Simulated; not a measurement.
Superlattices of relaxed bulk NbH2 (Fm-3m, 7.90 Å³/atom, gap on the mesh 0.00 eV) and VH2 in the same structure; m/n counts planes of the exchanged element, first for NbH2. Cell and atoms are relaxed, and the formation energy counts from both relaxed end members.

Computed with DFT PBE, scalar-relativistic, plane waves, PAW.

Settings: cutoff 420 eV, Γ-centred mesh 12×12×4 on the computed 12-atom cell, Gaussian smearing of 0.10 eV; no spin polarisation.

Start (1/3 along [001]):

```yaml
crystal:
  lattice:
    - [3.03870, 0.00000, 0.00000]
    - [0.00000, 3.03870, 0.00000]
    - [0.00000, 0.00000, 8.59475]
  atoms:
    - { symbol: Nb, position: [0.00000, 0.00000, 0.00000] }
    - { symbol: H, position: [0.00000, 0.50000, 0.37500] }
    - { symbol: V, position: [0.50000, 0.50000, 0.25000] }
    - { symbol: H, position: [0.00000, 0.50000, 0.12500] }
    - { symbol: H, position: [0.50000, 0.00000, 0.12500] }
    - { symbol: H, position: [0.50000, 0.00000, 0.37500] }
    - { symbol: V, position: [0.00000, 0.00000, 0.50000] }
    - { symbol: H, position: [0.00000, 0.50000, 0.87500] }
    - { symbol: V, position: [0.50000, 0.50000, 0.75000] }
    - { symbol: H, position: [0.00000, 0.50000, 0.62500] }
    - { symbol: H, position: [0.50000, 0.00000, 0.62500] }
    - { symbol: H, position: [0.50000, 0.00000, 0.87500] }
```

Q: Give the relaxed structure and its energy.

A: The free energy falls by 26 meV/atom.

| Property | Result |
| --- | --- |
| formation energy (meV/atom) | 8.8 |
| volume (Å³/atom) | 6.64 |
| gap on the mesh (eV) | 0 |

Relaxed structure:
```yaml
crystal:
  lattice:
    - [3.03679, 0.00000, 0.00000]
    - [0.00000, 3.03679, 0.00000]
    - [0.00000, 0.00000, 8.63824]
  atoms:
    - { symbol: Nb, position: [0.00000, 0.00000, 0.00000] }
    - { symbol: H, position: [0.00000, 0.50000, 0.38089] }
    - { symbol: V, position: [0.50000, 0.50000, 0.26207] }
    - { symbol: H, position: [0.00000, 0.50000, 0.14341] }
    - { symbol: H, position: [0.50000, 0.00000, 0.14341] }
    - { symbol: H, position: [0.50000, 0.00000, 0.38089] }
    - { symbol: V, position: [0.00000, 0.00000, 0.50000] }
    - { symbol: H, position: [0.00000, 0.50000, 0.85659] }
    - { symbol: V, position: [0.50000, 0.50000, 0.73793] }
    - { symbol: H, position: [0.00000, 0.50000, 0.61911] }
    - { symbol: H, position: [0.50000, 0.00000, 0.61911] }
    - { symbol: H, position: [0.50000, 0.00000, 0.85659] }
```

Small energy differences in metals hang on the k mesh (about 10 mJ/m² or 1 to 2 meV/atom on the mesh of the relaxation).

It took 41 s on 2 threads of Intel(R) Xeon(R) Platinum 8488C (Sapphire Rapids) (shared host), peak memory 0.6 GiB.